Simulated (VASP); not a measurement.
# NiO2 (P-3m1) in VASP: a series of runs

One crystal, NiO2, is run at these levels: PBE+D3(BJ)+U; tasks: single point.

All numbers are computed with VASP 6.6.1; they aren't measurements. Logs are shortened: lines on timing, memory, paths and dates and some standing lists are left out, and cuts for length are marked.

**1. Starting point**

It takes space group P-3m1 (No. 164, trigonal). Conventional cell: a = 2.808 Å, b = 2.808 Å, c = 4.475 Å, α = 90.00°, β = 90.00°, γ = 120.00°. Ni (site symmetry -3m) is surrounded by 6 O at 1.88 Å. O (site symmetry 3m) has 3 Ni at 1.88 Å as nearest neighbours.

The cell comes from a database or a generator and needn't be the stable form of this composition.

**2. Single point, PBE+D3(BJ)+U (mode 4 frozen in at +0.000 Å, equal normal strain along x, y and z -0.0125)**

INCAR reads:

```
SYSTEM = NiO2
  PREC = Accurate
  ENCUT = 520
  EDIFF = 1E-6
  ISMEAR = 0
  SIGMA = 0.05
  LREAL = .FALSE.
  LASPH = .TRUE.
  NELM = 150
  ALGO = Normal
  ISIF = 2
  LWAVE = .FALSE.
  LCHARG = .FALSE.
  LMAXMIX = 4
  LDAU = .TRUE.
  LDAUTYPE = 2
  LDAUL = 2 -1
  LDAUU = 6.2 0
  LDAUJ = 0 0
  LDAUPRINT = 1
  GGA = PE
  IVDW = 12
  NBANDS = 18
```

KPOINTS reads:

```
regular mesh
0
G
  12 12 6
  0 0 0
```

POSCAR reads:

```
NiO2
1.0
    2.7724150724      0.0000000000      0.0000000000
   -1.3862075362      2.4009818826      0.0000000000
    0.0000000000      0.0000000000      4.4190439223
Ni O
1 2
Direct
    0.0000000000      0.0000000000      0.5000000000
    0.6666666667      0.3333333333      0.7134304273
    0.3333333333      0.6666666667      0.2865695727
```

Potentials or basis: VASP PAW PBE potentials, release 64 (Ni, O).

Started as:

```console
$ cat potpaw_PBE.64/Ni/POTCAR potpaw_PBE.64/O/POTCAR > POTCAR
$ mpirun -np 1 vasp_std > vasp.out
```

OUTCAR:

```text
SYSTEM = NiO2
   PREC = Accurate
   ENCUT = 520
   EDIFF = 1E-6
   ISMEAR = 0
   LREAL = .FALSE.
   LASPH = .TRUE.
   NELM = 150
   ISIF = 2
   GGA = PE
   IVDW = 12
 IVDW          = 12

 ion  position               nearest neighbor table
   1  0.000  0.000  0.500-   2 1.86   3 1.86   2 1.86   3 1.86   2 1.86   3 1.86
   2  0.667  0.333  0.713-   1 1.86   1 1.86   1 1.86
   3  0.333  0.667  0.287-   1 1.86   1 1.86   1 1.86

  LATTYP: Found a hexagonal cell.
 ALAT       =     2.7724150724
 C/A-ratio  =     1.5939330176

  Lattice vectors:

 A1 = (   2.7724150724,   0.0000000000,   0.0000000000)
 A2 = (  -1.3862075362,   2.4009818826,   0.0000000000)
 A3 = (   0.0000000000,   0.0000000000,   4.4190439223)

Analysis of symmetry for initial positions (statically):
=====================================================================
 Subroutine PRICEL returns:
 Original cell was already a primitive cell.

 Routine SETGRP: Setting up the symmetry group for a
 hexagonal supercell.

 Subroutine GETGRP returns: Found 12 space group operations
 (whereof 12 operations were pure point group operations)
 out of a pool of 24 trial point group operations.

The static configuration has the point symmetry D_3d.

Analysis of symmetry for dynamics (positions and initial velocities):
=====================================================================
 Subroutine PRICEL returns:
 Original cell was already a primitive cell.

 Routine SETGRP: Setting up the symmetry group for a
 hexagonal supercell.

 Subroutine GETGRP returns: Found 12 space group operations
 (whereof 12 operations were pure point group operations)
 out of a pool of 24 trial point group operations.

The dynamic configuration has the point symmetry D_3d.

 Subroutine INISYM returns: Found 12 space group operations
 (whereof 12 operations are pure point group operations),
 and found     1 'primitive' translations

----------------------------------------------------------------------------------------

                                     Primitive cell

  volume of cell :      29.4154

  direct lattice vectors                    reciprocal lattice vectors
     2.772415072  0.000000000  0.000000000     0.360696351  0.208248135  0.000000000
    -1.386207536  2.400981883  0.000000000     0.000000000  0.416496271  0.000000000
     0.000000000  0.000000000  4.419043922     0.000000000  0.000000000  0.226293293

  length of vectors
     2.772415072  2.772415072  4.419043922     0.416496271  0.416496271  0.226293293

  position of ions in fractional coordinates (direct lattice)
     0.000000000  0.000000000  0.500000000
     0.666666667  0.333333333  0.713430427
     0.333333333  0.666666667  0.286569573

  ion indices of the primitive-cell ions
   primitive index   ion index
                 1           1
                 2           2
                 3           3

----------------------------------------------------------------------------------------

 KPOINTS: regular mesh

Automatic generation of k-mesh.
 Grid dimensions read from file:
 generate k-points for:   12   12    6

 Generating k-lattice:

  Cartesian coordinates                     Fractional coordinates (reciprocal lattice)
[... 44 lines left out ...]
   total plane-waves  NPLWV =  20736
   dimension x,y,z NGX =    24 NGY =   24 NGZ =   36
   dimension x,y,z NGXF=    48 NGYF=   48 NGZF=   72
   ions per type =               1   2
   NGX,Y,Z   is equivalent  to a cutoff of  14.39, 14.39, 13.54 a.u.
   NGXF,Y,Z  is equivalent  to a cutoff of  28.78, 28.78, 27.09 a.u.
 SYSTEM =  NiO2
   PREC   = accura    normal or accurate (medium, high low for compatibility)
   ISTART =      0    job   : 0-new  1-cont  2-samecut
   ICHARG =      2    charge: 1-file 2-atom 10-const
   ISPIN  =      1    spin polarized calculation?
   LNONCOLLINEAR =      F non collinear calculations
   LSORBIT =      F    spin-orbit coupling
   LASPH  =      T    aspherical Exc in radial PAW
   ENCUT  =  520.0 eV  38.22 Ry    6.18 a.u.   5.15  5.15  8.22*2*pi/ulx,y,z
   NELM   =    150;   NELMIN=  2; NELMDL= -5     # of ELM steps
   EDIFF  = 0.1E-05   stopping-criterion for ELM
   LREAL  =      F    real-space projection
   EDIFFG = 0.1E-04   stopping-criterion for IOM
   NSW    =      0    number of steps for IOM
   IBRION =     -1    ionic relax: 0-MD 1-quasi-New 2-CG
   NFREE  =      0    steps in history (QN), initial steepest desc. (CG)
   ISIF   =      2    stress and relaxation
   ISYM   =      2    0-nonsym 1-usesym 2-fastsym
   POTIM  = 0.5000    time-step for ionic-motion
   TEBEG  =    0.0;   TEEND  =   0.0 temperature during run
   PSTRESS=    0.0 pullay stress
   NELECT =      22.0000    total number of electrons
   NUPDOWN=      -1.0000    fix difference up-down
   EMIN   =  10.00;   EMAX   =-10.00  energy-range for DOS
   EFERMI =   0.00;   METHOD = LEGACY
   ISMEAR =     0;   SIGMA  =   0.05  broadening in eV -4-tet -1-fermi 0-gaus
   EFERMI_NEDOS =   21; number of points for ismear=-14 and -15
   IALGO  =     38    algorithm
   IMIX   =      4    mixing-type and parameters
     AMIX     =   0.40;   BMIX     =  1.00
     AMIX_MAG =   1.60;   BMIX_MAG =  1.00
  volume/ion in A,a.u.               =       9.81        66.17
  Fermi-wavevector in a.u.,A,eV,Ry     =   1.486017  2.808166 30.045036  2.208248
  Thomas-Fermi vector in A             =   2.599357
   LORBIT       =      0    0 simple, 1 ext, 2 COOP (PROOUT), +10 PAW based schemes
 LDA+U is selected, type is set to LDAUTYPE =  2
   angular momentum for each species LDAUL =     2   -1
   U (eV)           for each species LDAUU =   6.2  0.0
   J (eV)           for each species LDAUJ =   0.0  0.0
   GGA     = PE    functional components
   LHFCALC =     F    Hartree Fock is set to
   AEXX    =    0.0000 exact exchange contribution
   IVDW    =    12    specifies the selected vdW correction
   LEPSILON=     F    determine dielectric tensor
   LRPA    =     F    only Hartree local field effects (RPA)
 non-spin polarized calculation
 Gauss-broadening in eV      SIGMA  =   0.05
  energy-cutoff  :      520.00
  volume of cell :       29.42
 maximum number of plane-waves:       808
 NGX is ok and might be reduce to    24
   NGX = 11   NGY = 11   NGZ = 17

atom =   1  type =  1  l = 2

 onsite density matrix

spin component  1

  0.8526 -0.0000  0.0000 -0.1866  0.0000
 -0.0000  0.7592 -0.0000 -0.0000 -0.1866
  0.0000 -0.0000  0.9938  0.0000  0.0000
 -0.1866 -0.0000  0.0000  0.7592 -0.0000
  0.0000 -0.1866  0.0000 -0.0000  0.8526

spin component  2

  0.8526 -0.0000  0.0000 -0.1866  0.0000
 -0.0000  0.7592 -0.0000 -0.0000 -0.1866
  0.0000 -0.0000  0.9938  0.0000  0.0000
 -0.1866 -0.0000  0.0000  0.7592 -0.0000
  0.0000 -0.1866  0.0000 -0.0000  0.8526

 occupancies and eigenvectors

  o =  0.6135  v = -0.6153 -0.0000  0.0000 -0.7883 -0.0000  0.0000  0.0000  0.0000  0.0000  0.0000      0.0000  0.0000  0.0000  0.0000  0.0000  0.0000  0.0000  0.0000  0.0000  0.0000
  o =  0.6135  v =  0.0000  0.0000  0.0000  0.0000  0.0000 -0.6153 -0.0000  0.0000 -0.7883 -0.0000      0.0000  0.0000  0.0000  0.0000  0.0000  0.0000  0.0000  0.0000  0.0000  0.0000
  o =  0.6135  v = -0.0000  0.7883 -0.0000 -0.0000  0.6153  0.0000  0.0000  0.0000  0.0000  0.0000      0.0000  0.0000  0.0000  0.0000  0.0000  0.0000  0.0000  0.0000  0.0000  0.0000
  o =  0.6135  v =  0.0000  0.0000  0.0000  0.0000  0.0000 -0.0000  0.7883 -0.0000 -0.0000  0.6153      0.0000  0.0000  0.0000  0.0000  0.0000  0.0000  0.0000  0.0000  0.0000  0.0000
  o =  0.9938  v =  0.0000 -0.0000 -1.0000 -0.0000  0.0000  0.0000  0.0000  0.0000  0.0000  0.0000      0.0000  0.0000  0.0000  0.0000  0.0000  0.0000  0.0000  0.0000  0.0000  0.0000
  o =  0.9938  v =  0.0000  0.0000  0.0000  0.0000  0.0000  0.0000 -0.0000 -1.0000 -0.0000  0.0000      0.0000  0.0000  0.0000  0.0000  0.0000  0.0000  0.0000  0.0000  0.0000  0.0000
  o =  0.9982  v =  0.7883 -0.0000  0.0000 -0.6153  0.0000  0.0000  0.0000  0.0000  0.0000  0.0000      0.0000  0.0000  0.0000  0.0000  0.0000  0.0000  0.0000  0.0000  0.0000  0.0000
  o =  0.9982  v =  0.0000  0.0000  0.0000  0.0000  0.0000  0.7883 -0.0000  0.0000 -0.6153  0.0000      0.0000  0.0000  0.0000  0.0000  0.0000  0.0000  0.0000  0.0000  0.0000  0.0000
  o =  0.9982  v =  0.0000  0.0000  0.0000  0.0000  0.0000 -0.0000 -0.6153  0.0000  0.0000  0.7883      0.0000  0.0000  0.0000  0.0000  0.0000  0.0000  0.0000  0.0000  0.0000  0.0000
  o =  0.9982  v = -0.0000 -0.6153  0.0000  0.0000  0.7883  0.0000  0.0000  0.0000  0.0000  0.0000      0.0000  0.0000  0.0000  0.0000  0.0000  0.0000  0.0000  0.0000  0.0000  0.0000

 number of electron      22.0000005 magnetization

 Free energy of the ion-electron system (eV)
  ---------------------------------------------------
  ext. energy  EPLUGINS =         0.00000000
  ---------------------------------------------------
  free energy    TOTEN  =       -14.14459090 eV

  energy without entropy =      -14.14459090  energy(sigma->0) =      -14.14459090

 E-fermi :   3.1525     XC(G=0): -11.1871

 val. band max:        2.8752549385   @ k =   0.1667   0.0000   0.0000
 cond. band min:       4.1202450975   @ k =   0.2500   0.0000   0.3333
 fundamental gap:      1.2449901590
 Fermi energy:         3.1524827195

 k-point     1 :       0.0000    0.0000    0.0000
  band No.  band energies     occupation
      1     -16.4738      2.00000
      2     -13.8892      2.00000
      3      -3.7832      2.00000
      4      -2.9370      2.00000
      5      -2.9370      2.00000
      6      -0.8864      2.00000
[... 481 lines left out ...]
      5      -2.5771      2.00000
      6      -1.1933      2.00000
[... 10 lines left out ...]
     17      21.1121      0.00000
     18      23.0820      0.00000

 [... further k-points ...]

------------------------ aborting loop because EDIFF is reached ----------------------------------------

 Edisp (eV)   -0.49444

 E8    (eV) :    -0.1706

  FORCE on cell =-STRESS in cart. coord.  units (eV):
  Direction    XX          YY          ZZ          XY          YZ          ZX
  --------------------------------------------------------------------------------------
  -------------------------------------------------------------------------------------
  Total      -0.52155    -0.52155    -0.14702     0.00000     0.00000    -0.00000
  in kB     -28.40734   -28.40734    -8.00789     0.00000     0.00000    -0.00000
  external pressure =      -21.61 kB  Pullay stress =        0.00 kB

 VOLUME and BASIS-vectors are now :
 -----------------------------------------------------------------------------
  energy-cutoff  :      520.00
  volume of cell :       29.42
      direct lattice vectors                 reciprocal lattice vectors
     2.772415072  0.000000000  0.000000000     0.360696351  0.208248135  0.000000000
    -1.386207536  2.400981883  0.000000000     0.000000000  0.416496271  0.000000000
     0.000000000  0.000000000  4.419043922     0.000000000  0.000000000  0.226293293

 POSITION                                       TOTAL-FORCE (eV/Angst)
 -----------------------------------------------------------------------------------
      0.00000      0.00000      2.20952        -0.000000      0.000000      0.000000
      1.38621      0.80033      3.15268        -0.000000      0.000000     -0.108818
     -0.00000      1.60065      1.26636         0.000000     -0.000000      0.108818
 -----------------------------------------------------------------------------------
    total drift:                                0.000000      0.000000      0.000000

  FREE ENERGIE OF THE ION-ELECTRON SYSTEM (eV)
  ---------------------------------------------------
  free  energy   TOTEN  =       -14.6390304366 eV

  energy  without entropy=      -14.6390304366  energy(sigma->0) =      -14.63903044
```

It took 30 s on 1 thread of Intel Xeon 6975P-C (Granite Rapids), shared host; peak memory 0.2 GiB.

Results:

- Free energy: -14.6390 eV
- Pressure: -2.2 GPa
- Largest force: 0.109 eV/Å
- Band gap on the k mesh: 1.24 eV, indirect (least direct gap 1.45 eV)
- Dispersion energy per atom: -0.165 eV

Forces in eV/Å, atoms in the order of the input:
```
Ni   0.000  0.000  0.000
O    0.000  0.000 -0.109
O    0.000  0.000  0.109
```

Levels at points of the mesh, in eV from the valence-band top:
```csv
k point,band 7,band 8,band 9,band 10,band 11,band 12,band 13,band 14,band 15,band 16
"(0.00, 0.00, 0.00)",-3.76,-1.57,-0.60,-0.60,-0.14,2.52,2.52,8.64,11.95,16.53
"(0.50, 0.00, 0.00)",-3.64,-3.06,-2.33,-1.87,-1.81,1.86,2.53,13.40,13.82,14.99
"(0.00, 0.00, 0.50)",-3.77,-1.76,-0.86,-0.66,-0.66,2.59,2.59,10.84,10.92,15.69
"(0.50, 0.00, 0.50)",-3.64,-2.95,-2.20,-2.15,-1.04,1.92,2.39,12.55,13.78,15.95
```

Eigenvalues of the final occupation matrices:
```
    site  spin  trace               eigenvalues
site 1 d     1   4.22  0.61 0.61 0.99 1.00 1.00
site 1 d     2   4.22  0.61 0.61 0.99 1.00 1.00
```

**3. Single point, PBE+D3(BJ)+U**

INCAR reads:

```
ALGO = Normal
EDIFF = 1E-6
ENCUT = 520
GGA = PE
ISIF = 2
ISMEAR = 0
IVDW = 12
LASPH = T
LCHARG = F
LDAU = T
LDAUJ = 0 0
LDAUL = 2 -1
LDAUPRINT = 1
LDAUTYPE = 2
LDAUU = 6.2 0
LMAXMIX = 4
LREAL = F
LWAVE = F
NBANDS = 18
NELM = 150
PREC = Accurate
SIGMA = 0.05
```

KPOINTS reads:

```
k-points
0
Gamma
  12 12 6
```

POSCAR reads:

```
NiO2
1.0
    2.8075089341      0.0000000000      0.0000000000
   -1.4037544670      2.4313740583      0.0000000000
    0.0000000000      0.0000000000      4.4749811871
Ni O
1 2
Direct
    0.0000000000      0.0000000000      0.5000000000
    0.6666666667      0.3333333333      0.7134304273
    0.3333333333      0.6666666667      0.2865695727
```

Potentials or basis: VASP PAW PBE potentials, release 64 (Ni, O).

Started as:

```console
$ cat potpaw_PBE.64/Ni/POTCAR potpaw_PBE.64/O/POTCAR > POTCAR
$ mpirun -np 1 vasp_std > vasp.out
```

Run time: 28 s. Hardware: 1 thread of Intel Xeon 6975P-C (Granite Rapids), shared host; peak memory 0.2 GiB.

Results (log left out):

| Property | Result |
| --- | --- |
| Free energy | -14.6018 eV |
| Pressure | -8.5 GPa |
| Largest force | 0.537 eV/Å |
| Band gap on the k mesh | 1.17 eV, indirect (least direct gap 1.38 eV) |
| Dispersion energy per atom | -0.159 eV |

Forces in eV/Å, atoms in the order of the input:
```
Ni   0.000  0.000  0.000
O    0.000  0.000 -0.537
O    0.000  0.000  0.537
```

Stress tensor (GPa, compression positive):
```
-9.93  0.00  0.00
 0.00 -9.93  0.00
 0.00  0.00 -5.61
```

Levels at points of the mesh, in eV from the valence-band top:
```tsv
k point	band 7	band 8	band 9	band 10	band 11	band 12	band 13	band 14	band 15	band 16
(0.00, 0.00, 0.00)	-3.66	-1.58	-0.58	-0.58	-0.13	2.39	2.39	8.29	11.72	16.09
(0.50, 0.00, 0.00)	-3.56	-3.01	-2.24	-1.82	-1.78	1.75	2.40	13.12	13.52	14.79
(0.00, 0.00, 0.50)	-3.67	-1.65	-0.92	-0.64	-0.64	2.46	2.46	10.38	10.64	15.53
(0.50, 0.00, 0.50)	-3.57	-2.90	-2.12	-2.11	-1.01	1.80	2.28	12.36	13.41	15.62
```

Eigenvalues of the final occupation matrices:
| site | spin | trace | eigenvalues |
| --- | --- | --- | --- |
| site 1 d | 1 | 4.19 | 0.61 0.61 0.99 1.00 1.00 |
| site 1 d | 2 | 4.19 | 0.61 0.61 0.99 1.00 1.00 |
